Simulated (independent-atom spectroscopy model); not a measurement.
**Ca₂GePd₂: microprobe k-ratios**

Material: Ca₂GePd₂, density 5.642 g/cm³ (from a cell in the Crystallography Open Database). Simulated microprobe data: single-scattering Monte Carlo (8000 tracks, Dirac elastic cross sections, Joy-Luo stopping), k-ratios against notional pure-element standards, absorption on the way out, no fluorescence or Coster-Kronig feeding. H to Be give no line.

Beam 15 keV at normal incidence, take-off angle 52.5°.

```
 line  mass share (%)  k-ratio  k / mass fraction  escaping fraction  mean depth (nm)
Ca Kα            21.9    0.216               0.99               0.83              280
Ge Lα            19.9    0.131               0.66               0.51              320
Pd Lα            58.2    0.541               0.93               0.89              290
```

Run: 0.69 s of CPU time on 1 thread of Intel(R) Xeon(R) Processor @ 2.60GHz (shared host), peak memory 0.87 GiB. The time includes the standards where they had not yet been cached.
